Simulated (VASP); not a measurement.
LiMnAs:

```xyz
6
Lattice="4.2630 0.0000 0.0000 0.0000 4.2630 0.0000 0.0000 0.0000 6.1790" Properties=species:S:1:pos:R:3 pbc="T T T"
As    2.1315    0.0000    1.4953
As    0.0000    2.1315    4.6837
Mn    2.1315    2.1315    0.0000
Mn    0.0000    0.0000    0.0000
Li    2.1315    2.1315    3.0895
Li    0.0000    0.0000    3.0895
```

* Program: VASP 6.6.1
* Task: relaxation of cell and atoms
* Functional: PBE
* Potentials or basis: VASP PAW PBE potentials, release 64 (As, Mn_pv, Li_sv)
* Cutoff: 600 eV
* k mesh: 5 × 5 × 4
* Occupations: fermi-dirac, width 0.05 eV
* Spin: collinear spin, antiferromagnetic start
* Starting moments: [0.0, 0.0, 4.0, -4.0, 0.0, 0.0] μB
* Hubbard terms: Mn d U = 4 eV

At the start: pressure 2.7 GPa; volume 18.72 Å³/atom.

Task: Where does the relaxation end?

Result: Over 7 steps the energy falls by 9.2 meV/atom and the volume is 19.54 Å³/atom (+4.4 %); space group P4/nmm (No. 129, to 0.05 Å); moment 0.00 μB per cell.

Step by step:
```csv
step,energy change (eV),largest force (eV/Å),pressure (GPa),volume (Å³)
1,0.0000,0.4381,2.66,112.29
2,-0.0535,0.0589,0.03,117.42
3,-0.0536,0.0403,-0.09,117.70
4,-0.0545,0.0313,-0.07,117.56
5,-0.0550,0.0107,0.00,117.25
6,-0.0550,0.0131,-0.01,117.28
7,-0.0551,0.0058,-0.01,117.26
```

Final structure:
```
CELL_PARAMETERS angstrom
4.34548 0.00000 0.00000
0.00000 4.34548 0.00000
0.00000 0.00000 6.20976
ATOMIC_POSITIONS crystal
As 0.50000 0.00000 0.24681
As 0.00000 0.50000 0.75319
Mn 0.50000 0.50000 0.00000
Mn 0.00000 0.00000 0.00000
Li 0.50000 0.50000 0.50000
Li 0.00000 0.00000 0.50000
```

Caveat: the cutoff is under 1.25 times the usual one of these potentials, so pressure, stress and relaxed cells hold a basis-set (Pulay) error; the U is typed as a test and isn't derived for this compound.

The PBE+U cell relaxation behind this (6 atoms in its input) took 7.6 min of wall time on one MPI rank of Intel Xeon Platinum 8488C (Sapphire Rapids). The command was `mpirun -np 1 vasp_std > vasp.out`. The host was shared, so the time is rough.
